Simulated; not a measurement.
# Ba2MgB6O12: the cost of one run

Computed with an electronic-structure code (DFT, PBE, plane-wave PAW, default files, scalar-relativistic, as far as a step names no other, unless a step's input says otherwise).

### 1 The system as given

Symmetry: R-3, No. 148, trigonal system. The conventional cell has a = 7.094 Å, b = 7.094 Å, c = 16.721 Å, α = 90.00°, β = 90.00°, γ = 120.00°. Ba (site symmetry 3) has 9 O at 2.75 to 2.89 Å as nearest neighbours. Mg (site symmetry -3) is surrounded by 6 O at 2.14 Å. Around B (site symmetry 1) lie 3 O at 1.33 to 1.41 Å. O (site symmetry 1) is surrounded by 1 B at 1.33 Å. O (site symmetry 1) has 2 B at 1.41 Å as nearest neighbours.

Structure file:

```cif
data_structure
_symmetry_space_group_name_H-M 'P 1'
_symmetry_Int_Tables_number 1
_cell_length_a 6.9167
_cell_length_b 6.9167
_cell_length_c 6.9167
_cell_angle_alpha 61.703
_cell_angle_beta 61.703
_cell_angle_gamma 61.703
_cell_volume 242.91
loop_
_atom_site_label
_atom_site_type_symbol
_atom_site_fract_x
_atom_site_fract_y
_atom_site_fract_z
_atom_site_occupancy
Ba1 Ba 0.78976 0.78976 0.78976 1
Ba2 Ba 0.21024 0.21024 0.21024 1
Mg1 Mg 0.00000 0.00000 0.00000 1
B1 B 0.24294 0.63618 0.35603 1
B2 B 0.35603 0.24294 0.63618 1
B3 B 0.63618 0.35603 0.24294 1
B4 B 0.75706 0.36382 0.64397 1
B5 B 0.64397 0.75706 0.36382 1
B6 B 0.36382 0.64397 0.75706 1
O1 O 0.31368 0.08306 0.84269 1
O2 O 0.84269 0.31368 0.08306 1
O3 O 0.08306 0.84269 0.31368 1
O4 O 0.68632 0.91694 0.15731 1
O5 O 0.15731 0.68632 0.91694 1
O6 O 0.91694 0.15731 0.68632 1
O7 O 0.19525 0.46448 0.57451 1
O8 O 0.57451 0.19525 0.46448 1
O9 O 0.46448 0.57451 0.19525 1
O10 O 0.80475 0.53552 0.42549 1
O11 O 0.42549 0.80475 0.53552 1
O12 O 0.53552 0.42549 0.80475 1
```

The earlier run gave: gap on the mesh 5.44 eV, largest force 0.008 eV/Å, pressure 1.8 GPa.

The printed gradients, by site:

| site | atoms | first shell | V_zz (10²¹ V/m²) | η | C_Q (MHz) |
| --- | --- | --- | --- | --- | --- |
| Ba | 1, 2 | 9 O at 2.75–2.89 Å | 6.28 | 0.00 | 35.8 (¹³⁷Ba) |
| Mg | 3 | 6 O at 2.14 Å | -0.68 | 0.00 | -3.29 (²⁵Mg) |
| B | 4, 5, 6, 7, … | 3 O at 1.33–1.41 Å | 2.42 | 0.68 | 2.38 (¹¹B) |
| O10 | 10, 11, 12, 13, … | 1 B at 1.33 Å, 1 Mg at 2.14 Å, angle 121°; also 2 Ba at 2.75–2.88 Å | -6.21 | 0.35 | 3.84 (¹⁷O) |
| O16 | 16, 17, 18, 19, … | 2 B at 1.41 Å, angle 124°; also 1 B at 2.82 Å, 1 Ba at 2.89 Å | 7.80 | 0.44 | -4.82 (¹⁷O) |

Conventions: |V_zz| ≥ |V_yy| ≥ |V_xx|, η = (V_xx − V_yy)/V_zz, C_Q = eQV_zz/h. Q values from Pyykkö, Mol. Phys. 116, 1328 (2018).

### 2 A check on settings: total_charge = -1, basis.ecutwfc = 450 eV

Contents of input.yaml:

```yaml
crystal:
  lattice:
    - [3.547, 2.0478614048, 5.5736666667]
    - [-3.547, 2.0478614048, 5.5736666667]
    - [0.0, -4.0957228096, 5.5736666667]
  atoms:
    - { symbol: Ba, position: [0.7897620512, 0.7897620512, 0.7897620512] }
    - { symbol: Ba, position: [0.2102379488, 0.2102379488, 0.2102379488] }
    - { symbol: Mg, position: [0.0, 0.0, 0.0] }
    - { symbol: B, position: [0.2429447735, 0.6361845589, 0.3560254879] }
    - { symbol: B, position: [0.3560254879, 0.2429447735, 0.6361845589] }
    - { symbol: B, position: [0.6361845589, 0.3560254879, 0.2429447735] }
    - { symbol: B, position: [0.7570552265, 0.3638154411, 0.6439745121] }
    - { symbol: B, position: [0.6439745121, 0.7570552265, 0.3638154411] }
    - { symbol: B, position: [0.3638154411, 0.6439745121, 0.7570552265] }
    - { symbol: O, position: [0.313675447, 0.0830587689, 0.8426863025] }
    - { symbol: O, position: [0.8426863025, 0.313675447, 0.0830587689] }
    - { symbol: O, position: [0.0830587689, 0.8426863025, 0.313675447] }
    - { symbol: O, position: [0.686324553, 0.9169412311, 0.1573136975] }
    - { symbol: O, position: [0.1573136975, 0.686324553, 0.9169412311] }
    - { symbol: O, position: [0.9169412311, 0.1573136975, 0.686324553] }
    - { symbol: O, position: [0.1952495432, 0.4644798688, 0.5745067906] }
    - { symbol: O, position: [0.5745067906, 0.1952495432, 0.4644798688] }
    - { symbol: O, position: [0.4644798688, 0.5745067906, 0.1952495432] }
    - { symbol: O, position: [0.8047504568, 0.5355201312, 0.4254932094] }
    - { symbol: O, position: [0.4254932094, 0.8047504568, 0.5355201312] }
    - { symbol: O, position: [0.5355201312, 0.4254932094, 0.8047504568] }
kpoints:
  mp_grid: { grid: [4, 4, 4] }
scf:
  occupations: { method: fermi_dirac, width: 0.02 }
hamiltonian:
  xc: pbe
  pseudopotentials: { kind: paw }
output:
  forces: true
  stress: true
  populations: true
  efg:
    quadrupole_moments_barn: { Ba: 0.236, Mg: 0.1994, B: 0.04059, O: -0.02558 }
    contact_densities: true
total_charge: -1
basis:
  ecutwfc: "450 eV"
```

Started as:

```bash
$ dft run input.yaml --threads 1 --pin off --max-ram 3072MiB --backend cpu --events-out ev --progress --plain --runs-dir out
```

What time and memory should one allow on 1 thread of Intel Xeon Platinum 8488C (Sapphire Rapids), shared host?

About 40 s, with a peak of 0.75 GiB.
